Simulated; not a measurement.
**One geometry of Al$_{3}$Cu$_{2}$, one setting changed: functional**

Method: plane-wave DFT with PAW. The atoms stay where they are, in a cell that isn't relaxed at these levels; pressure is positive in compression.

```
Al Cu
1.0
     4.09195    0.00000    0.00000
    -2.04598    3.54373    0.00000
     0.00000    0.00000    4.99278
Al Cu
3 2
Direct
  0.00000 0.00000 0.00000
  0.33333 0.66667 0.34993
  0.66667 0.33333 0.65007
  0.33333 0.66667 0.83951
  0.66667 0.33333 0.16049
```

| Property | Result |
| --- | --- |
| occupation rule | Gaussian smearing, 0.1 eV |
| spin treatment | unpolarised |

```
functional mesh cutoff (eV) gap on mesh (eV) P (GPa) largest force (eV/Å)
    r2SCAN  12×12×8          500             metal      0.5                 0.017
       LDA  12×12×8          420             metal     -3.4                 0.031
       PBE  12×12×8          420             metal      3.8                 0.078
    PBEsol  12×12×8          420             metal      0.1                 0.062
```

Rough cost on one shared core, as a multiple of the first run's: LDA 0.4, PBE 0.4, PBEsol 0.4.

Wall times with 5 atoms in the input: LDA single point, 27 s; PBE single point, 29 s; PBEsol single point, 29 s; r2SCAN single point, 86 s. They ran on one thread of Intel Xeon at 2.5 GHz (Skylake/Cascade Lake). Each time covers all that its run computed. The hosts were shared, and the program was a development build.
